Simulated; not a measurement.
# ZnSe (Stilleite) (F-43m): settings compared, part 2 of 2

Earlier steps stand in the parts before.

## Step 6: Single point, PBEsol+D3(BJ), 22.30 Å³/atom (volume scaled by 0.98)

The input, input.yaml:

```yaml
crystal:
  lattice:
    - [0.0, 2.814780635, 2.814780635]
    - [2.814780635, 0.0, 2.814780635]
    - [2.814780635, 2.814780635, 0.0]
  atoms:
    - { symbol: Se, position: [0.75, 0.75, 0.75] }
    - { symbol: Zn, position: [0.0, 0.0, 0.0] }
hamiltonian:
  xc: pbesol
  pseudopotentials: { kind: paw }
  dispersion: d3bj
kpoints:
  mp_grid: { grid: [8, 8, 8] }
scf:
  occupations: { method: fermi_dirac, width: 0.05 }
output:
  forces: true
  stress: true
  eigenvalues: true
```

Potentials or basis: built-in PAW.

The run is started by

```
> dft run input.yaml --threads 2 --pin off --max-ram 5120MiB --backend cpu --events-out ev --progress --plain --runs-dir out
```

Run time: 1.1 s. Hardware: 2 threads of AMD EPYC 7B13 (Zen 3), shared host; peak memory 0.39 GiB.

Results (log left out):

```yaml
Free_energy: -8707.0348 eV
Pressure: -1.9 GPa
Band_gap_on_the_k_mesh: 1.25 eV, direct
```

Caveat: the PAW data sets come from PBE, with cores solved anew for the run's functional, which leaves a small shift of forces and pressure.

## Step 7: Single point, PBEsol+D3(BJ), 22.76 Å³/atom

input.yaml, as its differences from that of step 6:

```diff
@@ -2,5 +2,5 @@
   lattice:
-    - [0.0, 2.814780635, 2.814780635]
-    - [2.814780635, 0.0, 2.814780635]
-    - [2.814780635, 2.814780635, 0.0]
+    - [0.0, 2.8338, 2.8338]
+    - [2.8338, 0.0, 2.8338]
+    - [2.8338, 2.8338, 0.0]
   atoms:
```

The run is started by

```
> dft run input.yaml --threads 2 --pin off --max-ram 5120MiB --backend cpu --events-out ev --progress --plain --runs-dir out
```

Run time: 1 s. Hardware: 2 threads of AMD EPYC 7B13 (Zen 3), shared host; peak memory 0.39 GiB.

Results (log left out):

| Item | Value |
| --- | --- |
| Free energy | -8707.0205 eV |
| Pressure | -3.1 GPa |
| Band gap on the k mesh | 1.17 eV, direct |

Caveat: the PAW data sets come from PBE, with cores solved anew for the run's functional, which leaves a small shift of forces and pressure.

## Step 8: Single point, PBEsol+D3(BJ), 23.21 Å³/atom (volume scaled by 1.02)

input.yaml, as its differences from that of step 7:

```diff
@@ -2,5 +2,5 @@
   lattice:
-    - [0.0, 2.8338, 2.8338]
-    - [2.8338, 0.0, 2.8338]
-    - [2.8338, 2.8338, 0.0]
+    - [0.0, 2.8525674344, 2.8525674344]
+    - [2.8525674344, 0.0, 2.8525674344]
+    - [2.8525674344, 2.8525674344, 0.0]
   atoms:
```

The run is started by

```
> dft run input.yaml --threads 2 --pin off --max-ram 5120MiB --backend cpu --events-out ev --progress --plain --runs-dir out
```

It took 1 s on 2 threads of AMD EPYC 7B13 (Zen 3), shared host; peak memory 0.37 GiB.

It converged, with:

* Free energy: -8706.9998 eV
* Pressure: -4.2 GPa
* Band gap on the k mesh: 1.09 eV, direct

Caveat: the PAW data sets come from PBE, with cores solved anew for the run's functional, which leaves a small shift of forces and pressure.

## Step 9: Single point, PBEsol+D3(BJ), 23.67 Å³/atom (volume scaled by 1.04)

input.yaml, as its differences from that of step 8:

```diff
@@ -2,5 +2,5 @@
   lattice:
-    - [0.0, 2.8525674344, 2.8525674344]
-    - [2.8525674344, 0.0, 2.8525674344]
-    - [2.8525674344, 2.8525674344, 0.0]
+    - [0.0, 2.8710911185, 2.8710911185]
+    - [2.8710911185, 0.0, 2.8710911185]
+    - [2.8710911185, 2.8710911185, 0.0]
   atoms:
```

Potentials or basis: built-in PAW.

The run is started by

```
> dft run input.yaml --threads 2 --pin off --max-ram 5120MiB --backend cpu --events-out ev --progress --plain --runs-dir out
```

It took 1 s on 2 threads of AMD EPYC 7B13 (Zen 3), shared host; peak memory 0.4 GiB.

The run converged. Its results:

```yaml
Free_energy: -8706.9735 eV
Pressure: -5.1 GPa
Band_gap_on_the_k_mesh: 1.02 eV, direct
```

Caveat: the PAW data sets come from PBE, with cores solved anew for the run's functional, which leaves a small shift of forces and pressure.

## Step 10: Single point, PBEsol+D3(BJ), 24.12 Å³/atom (volume scaled by 1.06)

input.yaml, as its differences from that of step 9:

```diff
@@ -2,5 +2,5 @@
   lattice:
-    - [0.0, 2.8710911185, 2.8710911185]
-    - [2.8710911185, 0.0, 2.8710911185]
-    - [2.8710911185, 2.8710911185, 0.0]
+    - [0.0, 2.8893788162, 2.8893788162]
+    - [2.8893788162, 0.0, 2.8893788162]
+    - [2.8893788162, 2.8893788162, 0.0]
   atoms:
@@ -20 +20,5 @@
   eigenvalues: true
+  write_density: true
+  write_potential: true
+  elf: true
+  volumetric_format: npy
```

The run is started by

```
> dft run input.yaml --threads 2 --pin off --max-ram 5120MiB --backend cpu --events-out ev --progress --plain --runs-dir out
```

It took 1.3 s on 2 threads of AMD EPYC 7B13 (Zen 3), shared host; peak memory 0.41 GiB.

It converged, with:

- Free energy: -8706.9420 eV
- Pressure: -5.9 GPa
- Band gap on the k mesh: 0.95 eV, direct

Caveat: the PAW data sets come from PBE, with cores solved anew for the run's functional, which leaves a small shift of forces and pressure.

## Step 11: Equation of state, PBEsol+D3(BJ)

No new run: the results of the series are fitted here.

What came out:

* Equilibrium volume: 21.66 Å³/atom
* Bulk modulus: 71 GPa
* Pressure derivative of the bulk modulus: 4.5

Energy against volume, from the lowest point:
```tsv
volume (Å³/atom)	energy (meV/atom)
21.391	0.45
21.846	0.00
22.301	3.58
22.757	10.72
23.212	21.07
23.667	34.26
24.122	49.97
```

## Step 12: Overview

```csv
task,level,spin,k mesh,smearing,atoms under strain,points for each segment of the path,gap on the mesh (eV),pressure (GPa)
elastic constants,LDA,off,7 × 7 × 7,fixed,relaxed,-,1.03,-3.4
band structure,PBE,"SOC, no magnetisation",8 × 8 × 8,fermi-dirac 0.05 eV,-,14,1.16,2.1
equation of state,PBEsol+D3(BJ),off,8 × 8 × 8,fermi-dirac 0.05 eV,-,-,-,-
```

Alike in all rows: potentials or basis built-in PAW; cell as given; cutoff (eV) 420.

Caveats: the cell is more than 3 GPa from zero pressure, which shifts response properties (some runs); odd divisions of the mesh miss points on the zone boundary, where band edges often lie, so the gap on the mesh can be too wide (some runs); the PAW data sets come from PBE, with cores solved anew for the run's functional, which leaves a small shift of forces and pressure (some runs).

Absolute energies hang on the potentials; compare differences alone.

## Step 13: How close it comes

Step 2. Measured gap of ZnSe: 2.695 eV (an exciton energy, a little under the gap; 300 K; “Alloy Disordering Effects on the Thermal Conductivity and Energy Gap Temperature Dependence of Cd1−xZnxSe Ternary Crystals Grown by the Bridgman Method”, 2023, pmc:10253836). This calculation gives 1.03 eV (-1.66 eV). So large a miss can be the level of theory's own, or it may mean another phase, state or a wrong row. Spin-orbit coupling on Se is left out. The value is that of LDA, without temperature or zero-point motion. Semilocal functionals fall short of measured gaps as a rule.

Step 3. Against the measured gap of ZnSe, 2.695 eV (an exciton energy, a little under the gap; 300 K; “Alloy Disordering Effects on the Thermal Conductivity and Energy Gap Temperature Dependence of Cd1−xZnxSe Ternary Crystals Grown by the Bridgman Method”, 2023, pmc:10253836), the calculated 1.16 eV is off by -1.53 eV. So large a miss can be the level of theory's own, or it may mean another phase, state or a wrong row. The value is that of PBE, without temperature or zero-point motion. Semilocal functionals fall short of measured gaps as a rule.
